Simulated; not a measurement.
Li$_{2}$Se: what symmetry allows forces and stress to be

```xyz
3
Lattice="0.0195 3.1153 3.1153 3.2148 0.0100 3.1248 3.2148 3.1248 0.0100" Properties=species:S:1:pos:R:3 pbc="T T T"
Li    1.6332    1.5058    1.5507
Li    4.8159    4.6994    4.7443
Se    0.0000    0.0449   -0.0449
```

All numbers below come from DFT PBEsol, scalar-relativistic, plane waves, PAW.

Cutoff 420 eV; k points 8×8×8 on the computed 3-atom cell (Γ-centred); Gaussian smearing, width 0.02 eV; no spin polarisation.

This distorted cell has space group C2, with 2 operations.

**Question.** Without a calculation: in which directions can each atom feel a force?

**Answer.** A force must be left unchanged by every operation that keeps its atom in place, so it lies in the space that those operations leave fixed. Atoms that the group maps onto each other feel forces of one size.
```json
{"atom": "Li1", "site symmetry": "1", "operations at the site": "1", "equivalent to atom": "1", "allowed force (Cartesian)": "any direction"}
{"atom": "Li2", "site symmetry": "1", "operations at the site": "1", "equivalent to atom": "1", "allowed force (Cartesian)": "any direction"}
{"atom": "Se3", "site symmetry": "2", "operations at the site": "2", "equivalent to atom": "3", "allowed force (Cartesian)": "along (0.00, -0.71, 0.71)"}
```

That leaves 4 independent force components of 9, tied by 1 condition that the forces sum to zero, so 3 remain. A relaxation in this cell that keeps the symmetry moves the atoms in these directions alone.

**Question.** And the stress tensor?

**Answer.** It must be invariant under the point group, which leaves 4 independent components: yy = zz, xz = xy.

**Question.** Do the computed values obey this?

**Answer.** Yes. Forces (eV/Å):
```
Li1 -0.050  0.138  0.006
Li2  0.050 -0.006 -0.138
Se3  0.000 -0.132  0.132
```

Stress (GPa, compression positive, xx yy zz yz xz xy): -5.03 -3.75 -3.75 -0.11 -0.12 -0.12. The program imposes the same operations on density, forces and stress, so this confirms the analysis and is no independent test of the calculation.

The PBEsol single point behind this (3 atoms in its input) took 7.8 s on one thread (processor not recorded). Command: `dft run input.yaml --threads 1 --pin off --max-ram 1331MiB --backend cpu --events-out ev --progress --plain --runs-dir out`. The program was a development build.
